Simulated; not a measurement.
Relaxing TiB17N18

Theory: DFT PBE, scalar-relativistic, plane waves, PAW. Run with 420 eV cutoff, 2×2×2 k-mesh, Gaussian smearing of 0.01 eV, collinear spin.

What was changed: Ti on a B site (Wyckoff letter c), charge +1, atoms relaxed at the host's cell.

The starting moments were lost, and the run ended without a moment.

In a supercell of 36 atoms the defect feels its periodic images.

Command:

```bash
dft run input.yaml --threads 4 --pin off --max-ram 10240MiB --backend cpu --events-out ev --progress --plain --runs-dir out
```

Input:

```yaml
crystal:
  lattice:
    - [3.7682717313, -6.5268380953, 0.0]
    - [-7.5365434625, 0.0, 0.0]
    - [0.0, 0.0, -8.3431560662]
  atoms:
    - { symbol: Ti, position: [0.4496374864, 0.5431813068, 0.925443143], spin: 2.0 }
    - { symbol: B, position: [0.1209725066, 0.5365383464, 0.7660097241] }
    - { symbol: B, position: [0.791771344, 0.5368871966, 0.7680404621] }
    - { symbol: B, position: [0.4605545792, 0.2057493782, 0.7682068254] }
    - { symbol: B, position: [0.1205415037, 0.2026556053, 0.7657608591] }
    - { symbol: B, position: [0.7914635395, 0.2059815542, 0.7388065083] }
    - { symbol: B, position: [0.4607261758, 0.8764128096, 0.7645843997] }
    - { symbol: B, position: [0.1253326177, 0.8722289065, 0.7628111706] }
    - { symbol: B, position: [0.7950680496, 0.8770164269, 0.7641621402] }
    - { symbol: B, position: [0.5436967239, 0.4593596644, 0.2089713023] }
    - { symbol: B, position: [0.2058156424, 0.4599094639, 0.2225756174] }
    - { symbol: B, position: [0.8751890056, 0.4609967487, 0.2278419306] }
    - { symbol: B, position: [0.5419899928, 0.127808407, 0.2277572283] }
    - { symbol: B, position: [0.2087594986, 0.1270051632, 0.2291033198] }
    - { symbol: B, position: [0.8750749217, 0.1279223835, 0.2296137306] }
    - { symbol: B, position: [0.5430613438, 0.7971725252, 0.2221829623] }
    - { symbol: B, position: [0.2084808353, 0.7945034198, 0.2299554049] }
    - { symbol: B, position: [0.8760123668, 0.7942353267, 0.2289190118] }
    - { symbol: "N", position: [0.4302159371, 0.5726973894, 0.203709536] }
    - { symbol: "N", position: [0.0975950341, 0.5722192098, 0.2287632401] }
    - { symbol: "N", position: [0.7655943981, 0.572861033, 0.2235361343] }
    - { symbol: "N", position: [0.4301397924, 0.2374311678, 0.2235524805] }
    - { symbol: "N", position: [0.0975060004, 0.2387193263, 0.2285231746] }
    - { symbol: "N", position: [0.7642092066, 0.238756691, 0.2280702303] }
    - { symbol: "N", position: [0.4307721507, 0.9054006804, 0.2286470339] }
    - { symbol: "N", position: [0.0976798295, 0.9053261185, 0.2326385506] }
    - { symbol: "N", position: [0.7642332764, 0.9054488853, 0.2281170071] }
    - { symbol: "N", position: [0.576409608, 0.419706001, 0.7996229536] }
    - { symbol: "N", position: [0.220383069, 0.4178552265, 0.8012754767] }
    - { symbol: "N", position: [0.9022532206, 0.4282375413, 0.7412191553] }
    - { symbol: "N", position: [0.5691748571, 0.0953216204, 0.740923417] }
    - { symbol: "N", position: [0.2360774807, 0.0946107145, 0.7677118715] }
    - { symbol: "N", position: [0.9030691372, 0.0947810908, 0.7370217285] }
    - { symbol: "N", position: [0.5832820843, 0.7844756933, 0.7954078597] }
    - { symbol: "N", position: [0.236689159, 0.7607090448, 0.7667100359] }
    - { symbol: "N", position: [0.9029239973, 0.7613909465, 0.7670670418] }
  host:
    lattice:
      - [2.5121811542, 0.0, 0.0]
      - [-1.2560905771, 2.1756126984, 0.0]
      - [0.0, 0.0, 8.3431560662]
    atoms:
      - { symbol: B, position: [0.3333333333, 0.6666666667, 0.25] }
      - { symbol: B, position: [0.6666666667, 0.3333333333, 0.75] }
      - { symbol: "N", position: [0.3333333333, 0.6666666667, 0.75] }
      - { symbol: "N", position: [0.6666666667, 0.3333333333, 0.25] }
total_charge: 1
basis:
  ecutwfc: 420
  xc_grid: 2
kpoints:
  mp_grid: { grid: [2, 2, 2], shift: [0.0, 0.0, 0.0] }
hamiltonian:
  xc: pbe
scf:
  occupations: { method: gaussian, width: 0.01 }
output:
  forces: true
  stress: false
  eigenvalues: true
  populations: true
  charged_corrections:
    defect_position: [0.44444444, 0.55555556, 0.75]
    epsilon: [[5.4678, 0.0, 0.0], [0.0, 5.4678, 0.0], [0.0, 0.0, 2.1413]]
  write_density: true
  write_potential: true
  elf: true
  volumetric_format: npy
magnetization:
  spin_polarized: true
relax:
  adjacent_minimum: "off"
  f_tol: 0.025
  max_steps: 45
```

F is the free energy.

Steps:

```
step F − F(1) (eV) largest force component (eV/Å)
   1         0.0000                           2.286
   2        -0.2992                           1.045
   3        -0.3817                           0.336
   4        -0.4039                           0.135
   5        -0.4098                           0.068
   6        -0.4128                           0.054
   7        -0.4135                           0.019
   8        -0.4135                           0.019
```

Relaxed structure:

```
CELL_PARAMETERS angstrom
3.76827 -6.52684 0.00000
-7.53654 0.00000 0.00000
0.00000 0.00000 -8.34316
ATOMIC_POSITIONS crystal
Ti 0.44439 0.55575 0.91256
B 0.10752 0.55470 0.76577
B 0.78141 0.55460 0.76671
B 0.44507 0.21824 0.76678
B 0.10758 0.21835 0.76617
B 0.77807 0.22178 0.74613
B 0.44501 0.89232 0.76557
B 0.11126 0.88840 0.76006
B 0.78146 0.89226 0.76589
B 0.55731 0.44371 0.22001
B 0.21853 0.44372 0.21979
B 0.88851 0.44494 0.23014
B 0.55608 0.11251 0.23014
B 0.22186 0.11161 0.22864
B 0.88850 0.11252 0.22994
B 0.55730 0.78249 0.21971
B 0.22186 0.77916 0.22847
B 0.88941 0.77916 0.22857
N 0.44441 0.55660 0.19418
N 0.11114 0.55661 0.22695
N 0.77756 0.55662 0.22732
N 0.44440 0.22346 0.22739
N 0.11113 0.22343 0.22696
N 0.77770 0.22332 0.23079
N 0.44441 0.88988 0.22693
N 0.11105 0.88997 0.23062
N 0.77759 0.88989 0.22687
N 0.56463 0.43503 0.79831
N 0.20499 0.43530 0.79617
N 0.88902 0.44394 0.74657
N 0.55586 0.11077 0.74655
N 0.22257 0.11088 0.76502
N 0.88913 0.11065 0.74669
N 0.56435 0.79464 0.79563
N 0.22252 0.77720 0.76438
N 0.88875 0.77710 0.76488
```

The run converged. The run took 2.2 min on 4 threads of Arm Neoverse V2, with other jobs on the host, peak memory 1.7 GiB.